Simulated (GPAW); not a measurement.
# InGaP2 (R3m) in GPAW: band structure with r2SCAN

Aim: the band structure of InGaP2 with r2SCAN.

All numbers are computed with GPAW 26.7.0; they aren't measurements. Logs are shortened: lines on timing, memory, paths and dates and some standing lists are left out, and cuts for length are marked. The log counts tension as positive stress, the text compression.

**1. The crystal as given**

It takes space group R3m (No. 160, trigonal). The conventional cell has a = 4.055 Å, b = 4.055 Å, c = 19.903 Å, α = 90.00°, β = 90.00°, γ = 120.00°. Around In (site symmetry 3m) lie 4 P at 2.52 to 2.58 Å. Ga (site symmetry 3m) has 4 P at 2.38 to 2.45 Å as nearest neighbours. Around P (site symmetry 3m) lie 3 Ga at 2.45 Å and 1 In at 2.58 Å. P (site symmetry 3m) is surrounded by 1 Ga at 2.38 Å and 3 In at 2.52 Å.

The cell comes from a database or a generator and needn't be the stable form of this composition.

**2. Band structure, r2SCAN**

run.py reads:

```python
from ase import Atoms
from ase.dft.bandgap import bandgap
from ase.io import write
from ase.units import GPa
from gpaw import GPAW, PW

atoms = Atoms(['In', 'Ga', 'P', 'P'],
              cell=[[2.0273717651, 1.1705036343, 6.6343427726],
                    [-2.0273717651, 1.1705036343, 6.6343427726],
                    [0.0, -2.3410072687, 6.6343427726]],
              scaled_positions=[[0.499753, 0.499753, 0.499753],
                                [0.999781, 0.999781, 0.999781],
                                [0.370042, 0.370042, 0.370042],
                                [0.880425, 0.880425, 0.880425]],
              pbc=True)

calc = GPAW(mode=PW(600),
            xc='MGGA_X_R2SCAN+MGGA_C_R2SCAN',
            kpts={'size': (5, 5, 5), 'gamma': True},
            occupations={'name': 'fermi-dirac', 'width': 0.05},
            nbands=25,
            convergence={'density': 1e-05, 'energy': 1e-05},
            maxiter=150,
            txt='gpaw.txt')
atoms.calc = calc
energy = atoms.get_potential_energy()
forces = atoms.get_forces()
stress = atoms.get_stress()
calc.write('gs.gpw')
write('result.traj', atoms)
print(f'Energy: {energy:.6f} eV')
print('Forces (eV/A):')
print(forces.round(4))
print('Stress (GPa):', (stress / GPa).round(3))
print('Fermi level:', round(calc.get_fermi_level(), 4), 'eV')
print(f'Gap: {bandgap(calc)[0]:.4f} eV, direct: {bandgap(calc, direct=True)[0]:.4f} eV')

path = atoms.cell.bandpath('GLB1,BZGX,QFP1Z,LP', npoints=60, eps=1e-4)
bs_calc = calc.fixed_density(kpts=path, symmetry='off', nbands=43,
                             convergence={'bands': 'CBM+6.0', 'eigenstates': 1e-6}, txt='bands.txt')
bs = bs_calc.band_structure()
bs.write('bs.json')
print(f'Gap on the path: {bandgap(bs_calc)[0]:.4f} eV')
```

Potentials or basis: GPAW PAW data sets (gpaw-data 1.2.1), pw.

Command:

```console
$ OMP_NUM_THREADS=1 python run.py
```

gpaw.txt:

```text
__  _  _
 | _ |_)|_||  |
 |__||  | ||/\| - 26.7.0

Input parameters:
  mode=PW(ecut=600.0),
  convergence={'density': 1e-05, 'energy': 1e-05},
  kpts=MonkhorstPack(size=(5, 5, 5), gamma=True),
  maxiter=150,
  nbands=25,
  occupations=Occupations(name='fermi-dirac', width=0.05),
  xc=XC(name='MGGA_X_R2SCAN+MGGA_C_R2SCAN')

Diagonalizing LCAO Hamiltonian
Converting LCAO to pw mode

       Ga

       P

       In

       P

Atoms  # Å, Bohr magnetons
|   | symbol |         x |         y |         z |    initial magnetic moments |
|---|--------|-----------|-----------|-----------|-----------------------------|
| 0 |     In | -0.000000 | -0.000000 |  9.946598 | ( 0.0000,  0.0000,  0.0000) |
| 1 |     Ga | -0.000000 | -0.000000 | 19.898670 | ( 0.0000,  0.0000,  0.0000) |
| 2 |      P | -0.000000 | -0.000000 |  7.364956 | ( 0.0000,  0.0000,  0.0000) |
| 3 |      P |  0.000000 | -0.000000 | 17.523124 | ( 0.0000,  0.0000,  0.0000) |

Unit cell  # Å
| periodic |         x |         y |        z |  lengths |    angles |
|----------|-----------|-----------|----------|----------|-----------|
|      yes |  2.027372 |  1.170504 | 6.634343 | 7.035255 | 33.497234 |
|      yes | -2.027372 |  1.170504 | 6.634343 | 7.035255 | 33.497234 |
|      yes |  0.000000 | -2.341007 | 6.634343 | 7.035255 | 33.497234 |

Number of symmetries: 6
Symmetry operations  # r_c * U_cc + t_c -> r_c
|   | kind |            matrix            |
|---|------|------------------------------|
| 0 |  E   |  1, 0, 0,  0, 1, 0,  0, 0, 1 |
| 1 |  σ   |  1, 0, 0,  0, 0, 1,  0, 1, 0 |
| 2 |  σ   |  0, 1, 0,  1, 0, 0,  0, 0, 1 |
| 3 |  C3  |  0, 1, 0,  0, 0, 1,  1, 0, 0 |
| 4 |  C3  |  0, 0, 1,  1, 0, 0,  0, 1, 0 |
| 5 |  σ   |  0, 0, 1,  0, 1, 0,  1, 0, 0 |

BZ-sampling:
  Number of BZ points: 125
  Number of IBZ points: 19

  Monkhorst-Pack size: [5, 5, 5]
  Monkhorst-Pack shift: [0, 0, 0]

K-points  # in reciprocal-cell coordinates
|     |                                coordinates |     weight |
|-----|--------------------------------------------|------------|
|   0 | (  0.00000000,   0.00000000,   0.00000000) | 0.00800000 |
|   1 | (  0.20000000,   0.00000000,  -0.20000000) | 0.04800000 |
|   2 | (  0.20000000,   0.00000000,   0.00000000) | 0.04800000 |
|   3 | (  0.20000000,   0.20000000,  -0.20000000) | 0.04800000 |
|   4 | (  0.20000000,   0.20000000,   0.00000000) | 0.04800000 |
|   5 | (  0.20000000,   0.20000000,   0.20000000) | 0.01600000 |
|   6 | (  0.40000000,  -0.20000000,  -0.20000000) | 0.04800000 |
|   7 | (  0.40000000,   0.00000000,  -0.40000000) | 0.04800000 |
|   8 | (  0.40000000,   0.00000000,  -0.20000000) | 0.09600000 |
|   9 | (  0.40000000,   0.00000000,   0.00000000) | 0.04800000 |
| ... |                                            |            |
|  18 | (  0.40000000,   0.40000000,   0.40000000) | 0.01600000 |

Plane wave coefficients: 3170
Cutoff: 600.0 eV

Spin-components: 1 (collinear spins)
Bands:           25
Projectors:      21
Spin-degeneracy: 2
Datatype:        complex128

Parallelization:
  kpt:    1
  domain: 1
  band:   1

Density:
  Valence electrons: 26.0
  Components: 1
  Grid points: [40 40 40]
  Charge: 0.0  # |e|

Potential:
  Grid points: [40 40 40]

species:
  In:
    name:    Indium
    Z:       49.0
    valence: 13
    core:    36
    charge:  0.0  # [|e|]
    compensation charges:
      type: gauss
      rc: 0.36  # [Å]
      lmax: 2
    cutoffs:
      filter: 2.09  # [Å]
      core: 2.48  # [Å]
    projectors
    | kind |    occ | energy [eV] | rcut [Å] |
    |------|--------|-------------|----------|
    |   5s |  2.000 |      -8.203 |    1.185 |
    |   5p |  1.000 |      -2.521 |    1.244 |
    |   4d | 10.000 |     -18.629 |    1.148 |
    |    s |        |      19.008 |    1.185 |
    |    p |        |      24.691 |    1.244 |
    |    d |        |       8.583 |    1.148 |

    Using partial waves for In as LCAO basis

  Ga:
    name:    Gallium
    Z:       31.0
    valence: 3
    core:    28
    charge:  0.0  # [|e|]
    compensation charges:
      type: gauss
      rc: 0.37  # [Å]
      lmax: 2
    cutoffs:
      filter: 2.06  # [Å]
      core: 4.17  # [Å]
    projectors
    | kind |    occ | energy [eV] | rcut [Å] |
    |------|--------|-------------|----------|
    |   4s |  2.000 |      -8.945 |    1.164 |
    |   4p |  1.000 |      -2.580 |    1.164 |
    |    s |        |      18.266 |    1.164 |
    |    p |        |      24.631 |    1.164 |
    |    d |        |       0.000 |    1.164 |

    Using partial waves for Ga as LCAO basis

  P:
    name:    Phosphorus
    Z:       15.0
    valence: 5
    core:    10
    charge:  0.0  # [|e|]
    compensation charges:
      type: gauss
      rc: 0.30  # [Å]
      lmax: 2
    cutoffs:
      filter: 1.69  # [Å]
      core: 1.81  # [Å]
    projectors
    | kind |    occ | energy [eV] | rcut [Å] |
    |------|--------|-------------|----------|
    |   3s |  2.000 |     -13.968 |    0.953 |
    |   3p |  3.000 |      -5.506 |    0.953 |
    |    s |        |      13.244 |    0.953 |
    |    p |        |      21.705 |    0.953 |
    |    d |        |       0.000 |    0.953 |

    Using partial waves for P as LCAO basis

Reference energy: -231465.918506  # eV

eigensolver:
  PPCG
  Converge bands: occupied
  niter=2

density mixing:
  MSR1-Mixer
  Pratt-step length: 0.05
  Maximum mixing coefficient: 0.75
  Old densities: 10
  SVD Regularization: 0.005
  Good broyden scale: 1.0
  Trust region scale: 1.0
  Backstep threshold: 4.0
  History deletion threshold: 6.0
  Fourier metric: weight=20.0, sigma=0.015

occupation numbers:
  Fermi-Dirac:
    width: 0.0500  # eV

poisson solver:
  ecut: 4800.0  # eV

xc functional:
  name: MGGA_X_R2SCAN+MGGA_C_R2SCAN with 2 nearest neighbor stencil

convergence criteria:
- Maximum integral of absolute [dens]ity change: 1e-05 electrons / valence electron
- Maximum [total energy] change in last 3 cyles: 1e-05 eV / valence electron
- Maximum integral of absolute [eigenst]ate change: 4e-08 eV^2 / valence electron
maximum number of iterations: 150

SCF iterations
|iter     | |      energy | eigst |  dens |
|---------|-|-------------|-------|-------|
|iter:   1| |  -49.466581 | -0.23 |       |
|iter:   2| |  -46.584829 | -1.23 | -1.06 |
|iter:   3| |-9364348.096929 | +6.41 | -1.04 |
|iter:   4| |   -5.541583 | +1.79 | +2.38 |
|iter:   5| |  -46.283818 | +1.17 | -0.41 |
|iter:   6| |  -46.481946 | -0.60 | -1.30 |
|iter:   7| |  -46.456171 | -2.42 | -1.59 |
|iter:   8| |  -46.440082 | -3.35 | -1.89 |
|iter:   9| |  -46.438819 | -4.16 | -2.26 |
|iter:  10| |  -46.438627 | -4.76 | -2.60 |
|iter:  11| |  -46.438672c| -5.78 | -3.30 |
|iter:  12| |  -46.438645c| -6.50 | -3.38 |
|iter:  13| |  -46.438641c| -6.85 | -3.78 |
|iter:  14| |  -46.438640c| -7.67c| -4.30 |
|iter:  15| |  -46.438640c| -8.50c| -5.28c|

Converged in 15 steps
Energy contributions relative to reference atoms: (reference = -231465.918506)

Energy contributions:
  Kinetic:          35.321403
  Coulomb:         -31.733999
  Zero:              0.021482
  External:          0.000000
  Xc:              -50.047526
  Entropy:          -0.000002
  Spinorbit:         0.000000
  ----------------------------
  Free energy:     -46.438641
  Extrapolated:    -46.438640

dipole moment: (-0.000000, -0.000000, 77.266084)  # |e|*Ang

Fermi level: 4.939
Eigenvalues  # (at kpt = [0.000, 0.000, 0.000])
| band index |      eig [eV] | occ [0-2] |
|------------|---------------|-----------|
|          0 |       -10.177 |     2.000 |
|        ... |               |           |
|          5 |        -7.853 |     2.000 |
|          6 |        -6.032 |     2.000 |
|          7 |        -1.807 |     2.000 |
|          8 |         3.219 |     2.000 |
|          9 |         3.220 |     2.000 |
|         10 |         4.267 |     2.000 |
[... 8 lines left out ...]
|         19 |         9.585 |     0.000 |
|         20 |        12.449 |     0.000 |
|        ... |               |           |
|         24 |        15.126 |     0.000 |

Gap: 0.943 eV
Transition (v -> c):
  (s=0, k=0, n=12, [0.00, 0.00, 0.00]) -> (s=0, k=0, n=13, [0.00, 0.00, 0.00])
No difference between direct/indirect transitions

Forces  # eV/Ang
|       x |        y |        z |
|---------|----------|----------|
| 0.00000 |  0.00000 | -0.02823 |  # In   0
| 0.00000 |  0.00000 | -0.01249 |  # Ga   1
| 0.00000 | -0.00000 |  0.11511 |  # P    2
| 0.00000 |  0.00000 | -0.07329 |  # P    3

Stress tensor  # eV/Ang^3
|         x |         y |         z |
|-----------|-----------|-----------|
|  0.010073 | -0.000000 | -0.000000 |
| -0.000000 |  0.010073 |  0.000000 |
| -0.000000 |  0.000000 |  0.010959 |

# Writing to gs.gpw (mode='')
```

Run time: 16 min. Hardware: 1 thread of Arm Neoverse V1, shared host; peak memory 0.63 GiB.

Results:

```
Free energy             : -46.4386 eV
Pressure                : -1.7 GPa
Largest force           : 0.115 eV/Å
Band gap on the k mesh  : 0.94 eV, direct
Band gap along the path : 0.94 eV, direct
```

Forces on the atoms (eV/Å):
```
In   0.000  0.000 -0.028
Ga   0.000  0.000 -0.012
P    0.000  0.000  0.115
P    0.000  0.000 -0.073
```

Stress tensor (GPa, compression positive):
```
-1.61  0.00  0.00
 0.00 -1.61  0.00
 0.00  0.00 -1.76
```

Levels at the corners of the path, in eV from the valence-band top:
| point | band 11 | band 12 | band 13 | band 14 | band 15 | band 16 |
| --- | --- | --- | --- | --- | --- | --- |
| Γ | -0.18 | 0.00 | 0.00 | 0.94 | 1.99 | 4.11 |
| L | -2.94 | -2.20 | -1.66 | 2.27 | 3.17 | 4.70 |
| B1 | -3.34 | -2.16 | -1.89 | 2.89 | 3.01 | 5.08 |
| B | -3.34 | -2.16 | -1.89 | 2.89 | 3.01 | 5.08 |
| Z | -1.01 | -0.38 | -0.38 | 1.46 | 2.72 | 4.60 |
| Γ | -0.18 | 0.00 | 0.00 | 0.94 | 1.99 | 4.11 |
| X | -3.26 | -2.25 | -1.89 | 2.67 | 3.82 | 4.52 |
| Q | -3.26 | -2.25 | -1.89 | 2.67 | 3.82 | 4.52 |
| F | -2.57 | -1.13 | -1.04 | 1.55 | 1.98 | 2.30 |
| P1 | -2.52 | -1.73 | -1.17 | 1.84 | 2.35 | 2.65 |
| Z | -1.01 | -0.38 | -0.38 | 1.46 | 2.72 | 4.60 |
| L | -2.94 | -2.20 | -1.66 | 2.27 | 3.17 | 4.70 |
| P | -2.52 | -1.73 | -1.17 | 1.84 | 2.35 | 2.65 |

Caveat: the PAW data sets were made with another functional, which shifts forces and pressure a little; spin-orbit coupling is left out, which moves the levels of the heavy elements; the program warned that so skewed a cell can give wrong results.
